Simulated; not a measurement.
**PbS: the effect of functional**

The system is PbS.

```
CELL_PARAMETERS angstrom
4.16991 0.00000 0.00000
-2.08495 3.61125 0.00000
0.00000 0.00000 3.86246
ATOMIC_POSITIONS crystal
Pb 0.00000 0.00000 0.00000
S 0.66667 0.33333 0.50000
```

Measurements of this composition are mostly on another form, of space group No. 225.

The cell isn't the ideal one: volume scaled by 1.06.

Alike in all runs:

- Program: an electronic-structure code
- Task: single point
- Potentials or basis: all-electron LAPW, scalar-relativistic
- Cutoff: 163 eV (chosen from the basis error)
- Basis error allowed: 0.001 eV/atom
- k mesh: 8 × 8 × 7
- Occupations: fermi-dirac, width 0.05 eV
- Spin: no spin polarisation

| functional | gap on the mesh (eV) | pressure (GPa) |
| --- | --- | --- |
| LDA | ? | ? |
| PBEsol | 0.34 | -5.0 |
| r2SCAN | 0.56 | -3.6 |

Problem. What does the run with functional LDA give?

Solution. gap on the mesh 0.31 eV; pressure -6.5 GPa.

Caveats: spin-orbit coupling is left out, which as a rule narrows the gap of such compounds by several tenths of an eV; an odd mesh through Γ misses points on the zone boundary, where band edges often lie.

Runs at the PBE level aren't shown here.

Wall times with 2 atoms in the input: PBEsol single point, 14 s; LDA single point, 15 s; r2SCAN single point, 22 s. They ran on one thread of Intel Xeon at 2.7 GHz. This isn't a like-for-like benchmark. The hosts were shared, so the times are rough. The program was a development build.
